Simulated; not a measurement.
# CaPb₃ (Pm-3m) under several functionals

Plane-wave DFT with scalar-relativistic PAW potentials. The same structure was relaxed (cell and atoms, symmetry kept) in separate runs at each level. No spin polarisation.

Problem. How do the levels PBE, PBEsol, r2SCAN compare?

Solution.
| level | cutoff (eV) | k mesh | V (Å³/atom) | a (Å) | B0 (GPa) |
| --- | --- | --- | --- | --- | --- |
| PBEsol | 420 | 10×10×10 | 28.724 | 4.862 | 44 |
| r2SCAN | 500 | 10×10×10 | 29.665 | 4.914 | – |
| PBE | 420 | 10×10×10 | 30.556 | 4.963 | – |

The usual order of volumes, PBEsol < PBE, holds here (28.724, 30.556 Å³/atom). As a rule PBEsol, built on the gradient expansion of slowly varying densities, lies between LDA and PBE; PBE's stronger gradient term for exchange weakens bonds. r2SCAN lies 2.9 % under PBE in volume.

Spin–orbit coupling is left out, which can shift energies with elements as heavy as these.

Timing: 7 of the runs behind this (inputs of 4 atoms) took 10 s to 1.7 min of wall time each (median 13 s), on one thread of various Arm Neoverse and Intel Xeon processors (where recorded). Some hosts were shared, so the times are rough. The program was a development build.
